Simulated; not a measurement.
**How much do the gradients of KMg3GaSi3H2O12 depend on the method?**

Cell: a computed structure from the Materials Project (it need not be an observed phase).

```yaml
crystal:
  lattice:
    - [5.35996, 0.00000, 0.00000]
    - [2.67530, 4.65254, 0.00000]
    - [0.87620, 1.56578, 10.43246]
  atoms:
    - { symbol: K, position: [0.00041, 0.00636, 0.98071] }
    - { symbol: Mg, position: [0.66540, 0.16293, 0.50443] }
    - { symbol: Mg, position: [0.33470, 0.82942, 0.50393] }
    - { symbol: Mg, position: [0.99903, 0.50296, 0.50424] }
    - { symbol: Ga, position: [0.33415, 0.40912, 0.76835] }
    - { symbol: Si, position: [0.66614, 0.74113, 0.77478] }
    - { symbol: Si, position: [0.66852, 0.58941, 0.23423] }
    - { symbol: Si, position: [0.33510, 0.25277, 0.23436] }
    - { symbol: H, position: [0.00006, 0.10815, 0.68821] }
    - { symbol: H, position: [0.99130, 0.90344, 0.30427] }
    - { symbol: O, position: [0.00087, 0.13567, 0.59499] }
    - { symbol: O, position: [0.99329, 0.87190, 0.39710] }
    - { symbol: O, position: [0.97747, 0.47032, 0.83140] }
    - { symbol: O, position: [0.00186, 0.46573, 0.17602] }
    - { symbol: O, position: [0.33589, 0.46637, 0.59339] }
    - { symbol: O, position: [0.66548, 0.79472, 0.61452] }
    - { symbol: O, position: [0.66953, 0.54205, 0.38893] }
    - { symbol: O, position: [0.33621, 0.19638, 0.38901] }
    - { symbol: O, position: [0.41483, 0.66239, 0.83249] }
    - { symbol: O, position: [0.60756, 0.03207, 0.83226] }
    - { symbol: O, position: [0.52618, 0.41553, 0.17786] }
    - { symbol: O, position: [0.47601, 0.94118, 0.17455] }
```

Atom numbers follow the list; atoms alike are taken as one site, whose name carries the number of the first.

First run. Computed with an electronic-structure code: DFT, PBE, plane waves and PAW, scalar-relativistic, 420 eV cutoff, Γ-centred 5×5×3 k-points, Fermi–Dirac smearing 0.02 eV.

```csv
site,atom,V_zz (10²¹ V/m²),η
K,1,0.74,0.07
Mg3,3,-0.75,0.70
Mg4,4,1.29,0.46
Ga,5,-2.52,0.07
Si7,7,-1.88,0.04
Si8,8,-1.90,0.06
H9,9,4.23,0.00
H10,10,4.50,0.00
O11,11,13.00,0.01
O12,12,14.28,0.01
O13,13,7.26,0.58
O15,15,6.19,0.01
O19,19,7.17,0.61
O20,20,7.24,0.60
```

Second run. The same atoms and settings, except that the functional is r2SCAN and the cutoff is 500 eV.

Problem. Given the first result, estimate the second.

Solution. 

```csv
site,atom,V_zz,η,change of V_zz
K,1,0.78,0.07,+0.04
Mg3,3,-0.78,0.70,-0.03
Mg4,4,1.31,0.46,+0.02
Ga,5,-2.57,0.07,-0.05
Si7,7,-1.92,0.04,-0.04
Si8,8,-1.94,0.05,-0.04
H9,9,4.16,0.00,-0.07
H10,10,4.43,0.00,-0.07
O11,11,13.45,0.01,+0.45
O12,12,14.82,0.01,+0.54
O13,13,7.09,0.57,-0.17
O15,15,6.03,0.01,-0.16
O19,19,6.99,0.60,-0.18
O20,20,7.07,0.59,-0.17
```

The largest change of V_zz is on O12, from 14.28 to 14.82. In per cent, |V_zz| changes by +6 on K, +1 to +3 on Mg, +2 on Ga, +2 on Si, -2 on H, -3 to +4 on O (all sites that start above 0.5). The table leaves out 8 of the 22 sites, with |V_zz| up to 9.74; their tensors move by 0.11 at most along any direction. The statements above cover all sites.

For the first run: The largest force is 0.3 eV/Å, so the atoms aren't at the calculated equilibrium and relaxing them would move these values.
For the second run: At this cell the principal stresses reach 5 GPa in size with r2SCAN, which can matter for small gradients. The largest force is 0.6 eV/Å, so the atoms aren't at the calculated equilibrium and relaxing them would move these values.

Of two timed runs behind this (inputs of 22 atoms), the shorter took 88 s of wall time and the longer 2.2 min, on one thread of Intel Xeon 6975P-C (Granite Rapids). Launch command: `dft run input.yaml --threads 1 --pin off --max-ram 2560MiB --backend cpu --events-out ev --progress --plain --runs-dir out`. The hosts were shared with other jobs. The program was a development build.
